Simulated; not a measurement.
The cell of TaO₂ is invented: random cell by space group and Wyckoff sites (P2, No. 3). Its size is a rough estimate.

```xyz
3
Lattice="3.9130 0.0000 0.0000 0.0000 2.6053 0.0000 -1.0986 0.0000 3.8342" Properties=species:S:1:pos:R:3 pbc="T T T"
Ta    1.9565    1.1082    0.0000
O    -0.2159    0.0103    3.7864
O     3.0302    0.0103    0.0478
```

All numbers below come from DFT PBE, scalar-relativistic, plane waves, PAW. Cutoff 420 eV, Gaussian smearing, Γ-centred meshes. Cell and atoms relax first on a coarse mesh and then on a finer one. In between, the cell is made exact in the group found at 0.06 Å. In metals the finer mesh still leaves noise of several meV/atom or more. The steps can't lower the symmetry of their start. No spin polarisation in the relaxation; trial moments died out in a coarse test.

A guess keeps its type if space group and coordination stay and the shape of the cell changes little (axis ratios within about 15 %, angles within 6°); the volume may change.

Task: Does this structure survive the relaxation?

Result: It doesn't keep its type. The symmetry goes from P2 (No. 3) to Cmmm (No. 65). The volume per atom grows by 47.3 %, from 13.0 to 19.2 Å³. The shortest distance goes from 1.54 Å (Ta–O) to 1.96 Å (Ta–O). Counting neighbours within 15 % of an atom's shortest distance, the start has O 1, Ta 2 and the end O 2, Ta 4. In detail, at the end Ta is surrounded by 4 O at 1.96 Å and 2 Ta at 2.97 Å; O has 2 Ta at 1.96 Å.

```
Ta O
1.0
     1.62040   -5.98030    0.00000
     1.62040    5.98030    0.00000
     0.00000    0.00000    2.97065
Ta O
1 2
Cartesian
  1.6204 0.0000 1.4853
  1.6204 1.2728 0.0000
  1.6204 -1.2728 0.0000
```

The last run used a 14×16×8 mesh (in the run's order of axes) for its 3-atom cell and Gaussian smearing of 0.10 eV. The end has P2/m (No. 10) at a tolerance of 0.01 Å; the cell shown is made exact in the group found at 0.05 Å. No dispersion correction is applied, so the spacing and binding between layers, chains or molecules are poorly described. These runs have no spin–orbit coupling, which can matter for Ta. An odd number of electrons in the primitive cell allows no gap without spin; a larger cell or a magnetic state could open one. A structure relaxed within its symmetry needn't be a true minimum. Another cell of TaO2 relaxed alike, in P4_2/mnm (a Materials Project cell), lies 0.53 eV/atom lower, so this cell isn't the stable form at this level.

Wall times, where recorded: PBE single point (3 runs, 3 atoms), 4.3 to 16 s each; PBE cell relaxation (4 runs, 3 to 6 atoms), 24 s to 9.3 min each. They ran on one thread of Intel Xeon Platinum 8259CL (Skylake/Cascade Lake). Launch command: `dft run input.yaml --threads 1 --pin off --max-ram 2560MiB --backend cpu --events-out ev --progress --plain --runs-dir out`. The times give a sense of scale, and aren't a controlled comparison. The hosts were shared, so the times are rough. The program was a development build.
